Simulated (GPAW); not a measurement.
Write an ASE script for GPAW 26.7.0 that does the following.

- Task: single point
- Functional: PBE
- Potentials or basis: GPAW PAW data sets (gpaw-data 1.2.1)
- Cutoff: 600 eV
- Basis: pw
- k mesh: 9 × 9 × 5
- Occupations: fermi-dirac, width 0.05 eV
- Spin: collinear spin, ferromagnetic start
- Starting moments: [1.0, 1.0, 0.0, 0.0] μB
- Maxiter: 150

Crystal: NiS.

```
Ni S
1.0
     3.42500    0.00000    0.00000
    -1.71250    2.96614    0.00000
     0.00000    0.00000    5.34000
Ni S
2 2
Direct
  0.99100 0.98771 0.49404
  0.99879 0.00227 0.99957
  0.64771 0.32092 0.75287
  0.33334 0.67724 0.24887
```

The cell isn't the ideal one: atoms moved at random, drawn with an rms of 0.05 Å.

The input as run:

run.py

```python
from ase import Atoms
from ase.dft.bandgap import bandgap
from ase.io import write
from ase.units import GPa
from gpaw import GPAW, PW

atoms = Atoms(['Ni', 'Ni', 'S', 'S'],
              cell=[[3.425, 0.0, 0.0],
                    [-1.7125, 2.966137008, 0.0],
                    [0.0, 0.0, 5.34]],
              scaled_positions=[[-0.008999, -0.012288, 0.494038],
                                [-0.001208, 0.002274, -0.000434],
                                [0.647707, 0.320919, 0.752871],
                                [0.333337, 0.677242, 0.248866]],
              pbc=True)
atoms.set_initial_magnetic_moments([1.0, 1.0, 0.0, 0.0])

calc = GPAW(mode=PW(600),
            xc='PBE',
            kpts={'size': (9, 9, 5), 'gamma': True},
            occupations={'name': 'fermi-dirac', 'width': 0.05},
            nbands=39,
            convergence={'density': 1e-05, 'energy': 1e-05},
            maxiter=150,
            txt='gpaw.txt')
atoms.calc = calc
energy = atoms.get_potential_energy()
forces = atoms.get_forces()
stress = atoms.get_stress()
calc.write('gs.gpw')
write('result.traj', atoms)
print(f'Energy: {energy:.6f} eV')
print('Forces (eV/A):')
print(forces.round(4))
print('Stress (GPa):', (stress / GPa).round(3))
print('Moments:', calc.get_magnetic_moments().round(3))
print('Fermi level:', round(calc.get_fermi_level(), 4), 'eV')
print(f'Gap: {bandgap(calc)[0]:.4f} eV, direct: {bandgap(calc, direct=True)[0]:.4f} eV')
```

Potentials or basis: GPAW PAW data sets (gpaw-data 1.2.1), pw.

The run is started by

```console
$ OMP_NUM_THREADS=1 python run.py
```

It gave:

The pressure is -0.3 GPa. The largest force is 0.272 eV/Å, the band gap on the k mesh is none (metal or under the smearing width) and the net moment is 0.00 μB per cell.

Caveat: the stock nickel data set gives pressures a few GPa off other programs; the run has no moments, though such compounds are often magnetic; a magnetic state may lie lower.

It took 12 min on 1 thread of Arm Neoverse V1, on a shared host, peak memory 0.72 GiB.
